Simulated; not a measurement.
The same calculation of MnRh, space group P4/mmm as a Python script and as an input file (the Python package of the program (0.2.0)).

`mnrh.py`
```python
# -*- coding: utf-8 -*-
import dft as az
from ase import Atoms
import numpy as np

atoms = Atoms(
    ['Mn', 'Rh'],
    scaled_positions=[
        (0.0, 0.0, 0.0),
        (0.5, 0.5, 0.5),
    ],
    cell=[
        (2.7789, 0.0, 0.0),
        (0.0, 2.7789, 0.0),
        (0.0, 0.0, 3.56),
    ],
    pbc=True,
)
atoms.set_initial_magnetic_moments([4, 0.0])
structure = az.Crystal.from_ase(atoms)

base = (
    structure.calculation()
    .functional('pbesol')
    .spin('collinear')
    .occupations(az.OccupationsMethod.FERMI_DIRAC, width=0.05)
    .kpoints(8, 8, 6)
    .compute(density=True, potential=True)
)
done = base.run(threads=1)
summary = done.report

n_atoms = len(summary['lattice']['sites'])
print('F =', round(summary['free_energy_ev'], 4), 'eV for', n_atoms, 'atoms')
print('E(sigma -> 0) =', round(summary['energy_sigma0_ev'], 4), 'eV, TS =', round(summary['entropy_ts_ev'], 5), 'eV')
print('closed by', summary['closed_by'], 'after', summary['n_iterations'], 'iterations')

rho = done.density()
total = sum(ch.density_e_per_ang3 for ch in rho.channels[:2]) if len(rho.channels) < 3 else rho.channels[0].density_e_per_ang3
print('grid', rho.dims, 'electrons', round(float(total.mean() * rho.cell_volume_ang3), 4))
print(f'density range {total.min():.4f} to {total.max():.4f} e/A^3')
print(np.array2string(total[:: max(rho.dims[0] // 8, 1), :: max(rho.dims[1] // 8, 1), 0], precision=3, suppress_small=True))

v = done.potential()
line = v.v_es_ev.mean(axis=(0, 1))
print('planar mean of the electrostatic potential along the third grid axis (eV):')
print(np.round(line[:: max(len(line) // 12, 1)], 3))
```

`python mnrh.py` gives:
```text
DeckWarning: basis.ecutwfc = 420 eV, auto-derived from the records' recommended cutoffs: set by Mn (normal level)
F = -10207.4629 eV for 2 atoms
E(sigma -> 0) = -10207.4518 eV, TS = 0.02214 eV
closed by deck_thresholds after 13 iterations
grid (20, 20, 24) electrons 32.0
density range 0.1613 to 28.3981 e/A^3
[[28.398 18.363  5.087  0.834  0.276  0.217  0.276  0.834  5.087 18.363]
 [18.363 11.893  3.373  0.641  0.257  0.211  0.257  0.641  3.373 11.893]
 [ 5.087  3.373  1.124  0.372  0.225  0.199  0.225  0.372  1.124  3.373]
 [ 0.834  0.641  0.372  0.243  0.196  0.184  0.196  0.243  0.372  0.641]
 [ 0.276  0.257  0.225  0.196  0.18   0.174  0.18   0.196  0.225  0.257]
 [ 0.217  0.211  0.199  0.184  0.174  0.172  0.174  0.184  0.199  0.211]
 [ 0.276  0.257  0.225  0.196  0.18   0.174  0.18   0.196  0.225  0.257]
 [ 0.834  0.641  0.372  0.243  0.196  0.184  0.196  0.243  0.372  0.641]
 [ 5.087  3.373  1.124  0.372  0.225  0.199  0.225  0.372  1.124  3.373]
 [18.363 11.893  3.373  0.641  0.257  0.211  0.257  0.641  3.373 11.893]]
planar mean of the electrostatic potential along the third grid axis (eV):
[ 5.607  7.587 12.511 15.185  9.725  1.839 -1.535  1.839  9.725 15.185
 12.511  7.587]
```
(Warnings from the package without file and line.)

`input.yaml`:
```yaml
crystal:
  lattice:
    - [2.7789, 0.0, 0.0]
    - [0.0, 2.7789, 0.0]
    - [0.0, 0.0, 3.56]
  atoms:
    - { symbol: Mn, position: [0.0, 0.0, 0.0], spin: 4.0 }
    - { symbol: Rh, position: [0.5, 0.5, 0.5], spin: 0.0 }
kpoints:
  mp_grid: { grid: [8, 8, 6] }
hamiltonian:
  xc: pbesol
magnetization:
  spin_polarized: true
scf:
  occupations: { method: fermi_dirac, width: 0.05 }
output:
  write_density: true
  write_potential: true
```

On the command line:
```console
$ dft run input.yaml --threads 1 --pin off --max-ram 3072MiB --backend cpu --events-out ev --progress --plain --runs-dir out
Engine: dft, x86_64-unknown-linux-gnu
Pseudopotentials: kind: paw
Pseudopotential: Mn, paw, valence charge 15, recommended cutoff 420 eV (normal), Mn.paw
Pseudopotential: Rh, paw, valence charge 17, recommended cutoff 420 eV (normal), Rh.paw
Functional definition: PBEsol
  exchange = pbesol_x
  correlation = pbesol_c
Crystal: 2 atoms, lattice volume = 27.491 Å³
Basis set: ecut = 420 eV, 543 PW (Γ)
Bands: 22, of which v1, the nominal top of the filled ones, is band 16 counted from 1 (15 counted from 0)
Symmetry: 16 space group operations
Space group: P4/mmm (ITA 123), of the structure as read, at distance tolerance 3.0e-5 Å
Magnetic group: BNS 123.339 (UNI 999), of the structure as read, at distance tolerance 3.0e-5 Å
k-points: 60 of 384
Non-local potential: Mn, projectors of the file, l = 0: 3, l = 1: 2, l = 2: 3, l = 3: 1
Non-local potential: Rh, projectors of the file, l = 0: 3, l = 1: 2, l = 2: 2, l = 3: 1
PAW form: soft (Blöchl's): semilocal exchange-correlation on the pseudo side does not see the compensation charge
PAW frozen core: Mn, regenerated for the run's functional, and the local potential with it (the file was generated under x = pbe(κ = 0.804, μ = 0.2195149727645171), c = pbe(β = 0.06672455060314922))
PAW frozen core: Rh, regenerated for the run's functional, and the local potential with it (the file was generated under x = pbe(κ = 0.804, μ = 0.2195149727645171), c = pbe(β = 0.06672455060314922))
PAW one-centre angular grid: Mn, 590 points (default); XC on 64 Gauss nodes
PAW one-centre angular grid: Rh, 590 points (default); XC on 64 Gauss nodes
Initial density: superposition of atomic densities (chi_scale 0.1, normalization cell)
Starting moments: Σ|m| = 4 μB on 1 of 2 sites
Initial wavefunctions: pseudopotential atomic-orbital guess
Functional: x = pbesol(κ = 0.804, μ = 0.12345679012345678), c = pbesol(β = 0.046)
SCF iter   1: F=—  HF=-10208.498785 eV  |F-HF|=—  |Δ(HF+E_count)|=         —  Δρ=1.15e-1 (↑1.15e-1 ↓8.81e-2)  dr2=5.00e0  dr2_m=1.61e0  M=2.540 μB ∫|m|=2.811 μB  β_m=0.30  ethr=3.10e-3  ⟨swp⟩=4.5  Hψ=9971  notcnv=0
Mixer restart at iter 1: flushing history
preconditioner: auto → none  [metal: Δε(μ)=0.003 eV  Ē_g=7.533 eV  σ=0.050 eV  W_gap=0.01  n_scr=6 (ndim 8)  ℏωp=28.3 eV  f_vac=0.000  D(μ)=3.38/eV (n_scr^D=40)  sad-step TF]
SCF iter   2: F=—  HF=-10207.478425 eV  |F-HF|=—  |Δ(HF+E_count)|=    1.02e0  Δρ=4.19e-2 (↑4.19e-2 ↓4.03e-2)  dr2=1.30e0  dr2_m=1.68e-1  M=3.024 μB ∫|m|=3.245 μB  β_m=0.40  ethr=3.10e-3  ⟨swp⟩=2.4  Hψ=4969  notcnv=0  defer=75
SCF iter   3: F=—  HF=-10207.467076 eV  |F-HF|=—  |Δ(HF+E_count)|=   1.13e-2  Δρ=2.22e-2 (↑2.22e-2 ↓2.19e-2)  dr2=3.87e-1  dr2_m=5.01e-2  M=3.537 μB ∫|m|=3.628 μB  β_m=0.35  ethr=3.10e-3  ⟨swp⟩=2.1  Hψ=4224  notcnv=0  defer=75
SCF iter   4: F=—  HF=-10207.387152 eV  |F-HF|=—  |Δ(HF+E_count)|=   7.99e-2  Δρ=1.52e-2 (↑1.52e-2 ↓8.41e-3)  dr2=5.26e-2  dr2_m=1.88e-2  M=3.418 μB ∫|m|=3.549 μB  β_m=0.35  ethr=1.21e-3  ⟨swp⟩=2.0  Hψ=4138  notcnv=0  defer=100
SCF iter   5: F=—  HF=-10207.427857 eV  |F-HF|=—  |Δ(HF+E_count)|=   4.07e-2  Δρ=6.57e-3 (↑5.27e-3 ↓6.57e-3)  dr2=2.12e-2  dr2_m=3.95e-3  M=3.398 μB ∫|m|=3.526 μB  β_m=0.52  ethr=1.65e-4  ⟨swp⟩=2.5  Hψ=4252  notcnv=0  defer=100
SCF iter   6: F=—  HF=-10207.459443 eV  |F-HF|=—  |Δ(HF+E_count)|=   3.16e-2  Δρ=2.89e-3 (↑1.67e-3 ↓2.89e-3)  dr2=3.79e-3  dr2_m=6.35e-4  M=3.420 μB ∫|m|=3.539 μB  β_m=0.68  ethr=6.63e-5  ⟨swp⟩=2.2  Hψ=4183  notcnv=0  defer=100
SCF iter   7: F=—  HF=-10207.462931 eV  |F-HF|=—  |Δ(HF+E_count)|=   3.49e-3  Δρ=1.55e-3 (↑1.55e-3 ↓5.55e-4)  dr2=4.00e-4  dr2_m=2.56e-4  M=3.419 μB ∫|m|=3.534 μB  β_m=0.66  ethr=1.19e-5  ⟨swp⟩=2.1  Hψ=4537  notcnv=0  defer=98
SCF iter   8: F=—  HF=-10207.462881 eV  |F-HF|=—  |Δ(HF+E_count)|=   5.05e-5  Δρ=1.02e-3 (↑1.02e-3 ↓2.54e-4)  dr2=3.38e-4  dr2_m=8.08e-5  M=3.421 μB ∫|m|=3.535 μB  β_m=0.83  ethr=1.25e-6  ⟨swp⟩=1.0  Hψ=2800  notcnv=0  defer=98
SCF iter   9: F=—  HF=-10207.462883 eV  |F-HF|=—  |Δ(HF+E_count)|=   2.63e-6  Δρ=3.21e-4 (↑3.21e-4 ↓1.56e-4)  dr2=6.62e-5  dr2_m=5.47e-6  M=3.421 μB ∫|m|=3.535 μB  β_m=0.92  ethr=1.06e-6  ⟨swp⟩=1.1  Hψ=2651  notcnv=0  defer=98
SCF iter  10: F=—  HF=-10207.462881 eV  |F-HF|=—  |Δ(HF+E_count)|=   2.33e-6  Δρ=9.13e-5 (↑8.50e-5 ↓9.13e-5)  dr2=1.01e-5  dr2_m=5.53e-8  M=3.420 μB ∫|m|=3.533 μB  β_m=0.96  ethr=2.07e-7  ⟨swp⟩=2.1  Hψ=3169  notcnv=0  defer=98
SCF iter  11: F=—  HF=-10207.462881 eV  |F-HF|=—  |Δ(HF+E_count)|=   6.15e-8  Δρ=2.50e-5 (↑2.50e-5 ↓1.87e-5)  dr2=5.14e-7  dr2_m=4.95e-9  M=3.420 μB ∫|m|=3.533 μB  β_m=0.88  ethr=3.17e-8  ⟨swp⟩=1.5  Hψ=2825  notcnv=0  defer=97
SCF iter  12: F=—  HF=-10207.462881 eV  |F-HF|=—  |Δ(HF+E_count)|=   5.20e-8  Δρ=3.32e-6 (↑3.32e-6 ↓2.46e-6)  dr2=2.66e-9  dr2_m=1.12e-9  M=3.420 μB ∫|m|=3.533 μB  β_m=0.79  ethr=1.61e-9  ⟨swp⟩=1.7  Hψ=3046  notcnv=0  defer=97
SCF iter  13: F=-10207.462881 eV  HF=-10207.462881 eV  |F-HF|=2.55e-11  |Δ(HF+E_count)|=   1.22e-9  Δρ=4.11e-7 (↑4.11e-7 ↓3.09e-7)  dr2=4.66e-11  dr2_m=2.35e-11  M=3.420 μB ∫|m|=3.533 μB  ethr=8.30e-12  ⟨swp⟩=3.5  Hψ=8609  notcnv=0
SCF 1 converged in 13 iterations: F = -10207.462881 eV  dr2 = 4.66e-11
  greatest PAW one-centre occupation: 1.001 electrons in one spin orbital (limit 2), on the Mn atom at site 0 (counted from 0), in its partial waves of l = 1
SCF converged after 13 iterations
Magnetization: 3.4199 μB (17.7099 up, 14.2901 down)
Absolute magnetization: 3.5295 μB (∫|ρ↑−ρ↓|, with the PAW one-centre terms)
Spin contamination: 0.1674 ħ² per cell (⟨S²⟩ above its minimum at these occupations)
Per-site moments (μB) at R_I (Å): [(3.207873774765622, 1.0936729899206763), (0.12058362837118333, 1.0936729899206763)]
Free energy (F): -10207.462881 eV
Harris-Foulkes:  -10207.462881 eV  (|F-HF|=2.55e-11)
Internal energy: -10207.440739 eV  (E = F + TS)
E sigma→0 (E₀):  -10207.451810 eV
Entropy (-TS):   -0.022142 eV (-11.071 meV/atom)
Fermi energy:    18.802866 eV
--- Per-component energies (eV) ---
  E_band       = -320.127777
  E_kinetic    = 874.775978
  E_local      = -3402.370721  (includes V_loc(G=0)·N_el)
  E_nonlocal   = 602.393460
  E_hartree    = 1298.766416
  E_xc         = -332.672434
  E_vxc        = -421.969650  (∫ρ·V_xc dr)
  E_paw        = -4795.270568  (= ΣΔE_a)
  E_vpaw       = -570.490724  (= ΣTr[D̂ρ^β])
  E_aug_tail   = 0.000813  (compensation charges beyond the density's cutoff)
  E_ewald      = -4453.509531
  E_core_change = 0.445850  (= ΣΔE_core)
  E_smearing   = -0.022142  (= −TS)
  E_closure    = -0.000000  (closes the sum)
  Σ components = -10207.462881   (vs F -10207.462881, Δ=0.00e0)
--- Band table (eV; the first three rows and the last of 120) ---
  k-point 0 ↑: bands = ["-61.7827", "-59.6134", "-30.6299", "-30.5857", "-30.5857", "-27.5365", "-27.3634", "-27.3634", "10.7316", "13.2812", "13.6385", "16.0735", "16.0735", "16.6560", "17.2389", "17.9332", "19.0395", "19.3024", "19.3024", "22.7745", "30.2864", "30.2864"]
  k-point 1 ↑: bands = ["-61.7822", "-59.6138", "-30.6276", "-30.5847", "-30.5847", "-27.5460", "-27.3645", "-27.3645", "11.1241", "13.4476", "13.7989", "16.2081", "16.2081", "16.4261", "17.3196", "17.7820", "18.9410", "18.9414", "18.9414", "21.2951", "31.0667", "31.0667"]
  k-point 2 ↑: bands = ["-61.7812", "-59.6144", "-30.6230", "-30.5827", "-30.5827", "-27.5651", "-27.3667", "-27.3667", "12.1900", "13.7502", "14.2400", "15.8486", "16.6121", "16.6121", "17.4151", "17.5191", "18.1327", "18.1327", "18.7060", "18.8850", "33.0835", "33.0835"]
  k-point 59 ↓: bands = ["-59.4431", "-58.2657", "-27.5191", "-27.5191", "-27.3578", "-27.2485", "-27.2485", "-27.2355", "14.2806", "15.1136", "15.1136", "17.2999", "18.0054", "18.0054", "18.2588", "19.7717", "20.7464", "21.7068", "27.6942", "27.6942", "28.1224", "28.1224"]
```

Caveats:
- Total energies depend on the potentials; only differences at equal settings carry meaning. A total without «per atom» is that of the cell as typed.
- The magnetic order follows from the starting moments and needn't be the lowest.
- For a metal this k-point mesh is coarse: on a finer one energies can move by several to tens of meV an atom and pressures by half a GPa or more, differences at one mesh by less.
- Grid values close to the nuclei reflect the PAW or pseudopotential construction, not the all-electron fields.
- The structure is a deposited one; some such entries were measured under pressure or heat, so a shift against it needn't be the functional's error alone.
- Cost: roughly 5 core-seconds.

(A comment or docstring line of the script was reworded after the run, the code is as it ran; lines on the test bed's own set-up are left out of the output.)
